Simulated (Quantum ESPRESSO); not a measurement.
Si: Wannier functions under several settings

```
Si
1.0
    -3.33608    3.33608    3.33608
     3.33608   -3.33608    3.33608
     3.33608    3.33608   -3.33608
Si
6
Direct
  0.50000 0.75000 0.25000
  0.25000 0.75000 0.50000
  0.25000 0.50000 0.75000
  0.50000 0.25000 0.75000
  0.75000 0.50000 0.25000
  0.75000 0.25000 0.50000
```

This isn't the form of Si at room conditions, which is diamond.

All runs used Quantum ESPRESSO 7.5; potentials GBRV 1.5 LDA; k mesh 5 × 5 × 5; given cell; no spin polarisation; cutoff 612 eV; occupations fermi-dirac, width 0.05 eV.

```csv
level,start,Wannier mesh,spread a function (Å²),RMS miss of the bands (meV)
LDA,atomic projections with disentanglement,4 × 4 × 4,?,?
LDA,"atomic projections with disentanglement, not minimised",4 × 4 × 4,3.43,15
LDA,SCDM with an erfc weight,4 × 4 × 4,4.89,23
```

Task: What stands in the row left open?

Result: Spread a function 2.27 Å²; RMS miss of the bands 13 meV.

Cost: 3 timed runs behind this (inputs of 6 atoms) needed 11 to 14 min of wall time each, on one thread of Arm Neoverse V1. The hosts were shared with other jobs, which can slow a run.
